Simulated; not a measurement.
YbS under changes of volume

One of the cells (22.870 Å³/atom); the others are scaled copies at fixed shape and fractional positions:

```
CELL_PARAMETERS angstrom
0.00000 2.83850 2.83850
2.83850 0.00000 2.83850
2.83850 2.83850 0.00000
ATOMIC_POSITIONS crystal
Yb 0.50000 0.50000 0.50000
S 0.00000 0.00000 0.00000
```

- Program: an electronic-structure code
- Functional: LDA
- Potentials or basis: built-in PAW
- Cutoff: 420 eV (not typed: the program's choice for these potentials)
- k mesh: 8 × 8 × 8
- Occupations: fermi-dirac, width 0.05 eV
- Spin: collinear spin, ferromagnetic start
- Starting moments: [1.0, 0.0] μB

```tsv
volume (Å³/atom)	energy over the lowest point (meV/atom)	pressure (GPa)
21.498	0.00	-5.9
21.955	?	?
22.413	39.65	-7.9
22.870	63.32	-8.7
23.327	89.12	-9.4
23.785	116.82	-10.0
24.242	146.15	-10.5
```

Q: What does the run at 21.955 Å³/atom give?

A: Energy over the lowest point 18.43 meV/atom; pressure -6.9 GPa.

Worked out: A Birch-Murnaghan fit of order 3 (a polynomial in V^(-2/3)) to the other rows has no minimum within the range. It gives 18.41 meV/atom at 21.955 Å³/atom, against the run's 18.43, and -dE/dV = -7.0 GPa, against -6.9.

Energies are extrapolated to zero smearing.

Caveats: without U or exact exchange the f levels are misplaced, which can shift volumes; the PAW data sets come from PBE, with cores solved anew for the run's functional, which leaves a small shift of forces and pressure; the starting moments weren't kept.

Run times: 7 timed runs behind this (LDA single point; inputs of 2 atoms) took 1.5 to 1.8 s of wall time each (median 1.7 s), on 2 threads of Intel Xeon 6975P-C (Granite Rapids). Launch command: `dft run input.yaml --threads 2 --pin off --max-ram 5632MiB --backend cpu --events-out ev --progress --plain --runs-dir out`. The hosts were shared, and the program was a development build.
